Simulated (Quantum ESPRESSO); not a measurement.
The system is CSO.

```xyz
3
Lattice="3.2940 1.9018 2.0235 -3.2940 1.9018 2.0235 0.0000 -3.8036 2.0235" Properties=species:S:1:pos:R:3 pbc="T T T"
S     0.0000    0.0000    3.2842
O     0.0000    0.0000    6.0189
C     0.0000    0.0000    4.8425
```

The cell comes from a database or a generator and needn't be the stable form of this composition.

Program: Quantum ESPRESSO 7.5. Alike in all runs: task dielectric tensor; level PBEsol; potentials or basis PseudoDojo 0.4.1 SR PBEsol standard; no spin polarisation; cell as given; cutoff (eV) 1143; smearing fermi-dirac 0.05 eV. Hardware: 1 thread of Intel(R) Xeon(R) Processor @ 2.50GHz (Skylake/Cascade Lake) (shared host).

Q: Order these runs on this cell by their wall time, lowest first.
A. k mesh 4 × 4 × 4, shifted; mesh quality not flagged
B. k mesh 8 × 8 × 8, shifted; mesh quality not flagged
C. k mesh 6 × 6 × 6, shifted; mesh quality not flagged
D. k mesh 2 × 2 × 2, shifted; mesh quality coarse

A: D (85 s), A (350 s), C (950 s), B (2200 s).

Caveats: some runs use coarse meshes.
